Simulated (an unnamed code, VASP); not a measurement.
**One calculation of TaS, two programs**

```xyz
2
Lattice="3.2809 0.0000 0.0000 -1.6404 2.8413 0.0000 0.0000 0.0000 3.3327" Properties=species:S:1:pos:R:3 pbc="T T T"
Ta    1.6404    0.9471    0.0000
S     0.0000    0.0000    1.6664
```

The cell comes from a database or a generator and needn't be the stable form of this composition.

Alike in both runs: task single point; functional PBE; k mesh 9 × 9 × 8; occupations fermi-dirac, width 0.05 eV; no spin polarisation.

|  | VASP | unnamed code |
| --- | --- | --- |
| version | VASP 6.6.1 | unnamed code |
| potentials or method | VASP PAW PBE potentials, release 64 (Ta_pv, S) | unnamed-code PAW |
| plane-wave cutoff (eV) | 520 | 420 |
| valence electrons in the cell | 17 | 19 |

The unnamed code gave:

- gap on the k mesh at the Fermi level (eV): none
- pressure (GPa): -0.4
- largest component of the traceless stress (GPa): 0.43

Which values does VASP return?

gap on the k mesh at the Fermi level (eV): none; pressure (GPa): -0.2; largest component of the traceless stress (GPa): 0.52.

A gap of «none» marks a metal or a gap that the smearing closes. The two sets of potentials don't hold the same shells in valence.

The runs have no spin-orbit coupling, so splittings on Ta are missing.

Run times:

|  | VASP | unnamed code |
| --- | --- | --- |
| wall time | not given | 1.4 s |
| run on | 1 core | 2 threads |
| processor | AMD EPYC 7R13 (Zen 3) | Arm Neoverse V1 |
| launch command | `mpirun -np 1 vasp_std > vasp.out` | `dft run input.yaml --threads 2 --pin off --max-ram 5120MiB --backend cpu --events-out ev --progress --plain --runs-dir out` |

Each run was timed once on a host shared with other jobs, which can slow it. A run may also have computed things that aren't shown. The unnamed code was a development build.
